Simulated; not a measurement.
# GaP under changes of volume

One of the cells (20.236 Å³/atom); the others are scaled copies at fixed shape and fractional positions:

```
Ga P
1.0
     3.84172    0.00000    0.00000
    -1.92086    3.32703    0.00000
     0.00000    0.00000    6.33293
Ga P
2 2
Direct
  0.33333 0.66667 0.00005
  0.66667 0.33333 0.50005
  0.33333 0.66667 0.37395
  0.66667 0.33333 0.87395
```

Measurements of this composition are mostly on another form, of space group No. 216.

* Program: an electronic-structure code
* Functional: revPBE
* Dispersion: D3(BJ)
* Potentials or basis: built-in PAW
* Cutoff: 420 eV (not typed: the program's choice for these potentials)
* k mesh: 8 × 8 × 4
* Occupations: fermi-dirac, width 0.05 eV
* Spin: no spin polarisation

```csv
volume (Å³/atom),energy over the lowest point (meV/atom),pressure (GPa),gap on the mesh (eV),largest force (eV/Å)
19.022,?,?,?,?
19.427,3.17,2.2,1.53,0.030
19.831,0.00,0.3,1.49,0.022
20.236,1.35,-1.4,1.44,0.015
20.641,6.75,-2.9,1.39,0.008
21.046,15.77,-4.2,1.34,0.001
21.450,28.02,-5.4,1.29,0.005
```

Question: What does the run at 19.022 Å³/atom give?

Answer: Energy over the lowest point 11.40 meV/atom; pressure 4.3 GPa; gap on the mesh 1.50 eV; largest force 0.038 eV/Å.

Worked out: A Birch-Murnaghan fit of order 3 (a polynomial in V^(-2/3)) to the other rows has its minimum at 19.91 Å³/atom with B0 = V·E''(V) = 86 GPa and B' = 4.4 at fixed shape and positions, which overstates the stiffness. It gives 11.39 meV/atom at 19.022 Å³/atom, against the run's 11.40, and -dE/dV = 4.3 GPa, against 4.3. A straight line through the other rows of the gap, of slope -2.45 eV per unit of ln V, extrapolates to 1.59 eV, against the run's 1.50.

Energies are extrapolated to zero smearing.

Caveats: the PAW data sets come from PBE, with cores solved anew for the run's functional, which leaves a small shift of forces and pressure.

A mesh can miss the band edges. Spin-orbit coupling on Ga is left out.

Time and hardware: 7 timed runs behind this (revPBE+D3(BJ) single point; inputs of 4 atoms) took 1.2 to 1.6 s of wall time each (median 1.2 s), on 2 threads of AMD EPYC 9R45 (Zen 5). Launch command: `dft run input.yaml --threads 2 --pin off --max-ram 5120MiB --backend cpu --events-out ev --progress --plain --runs-dir out`. The hosts were shared, and the program was a development build.
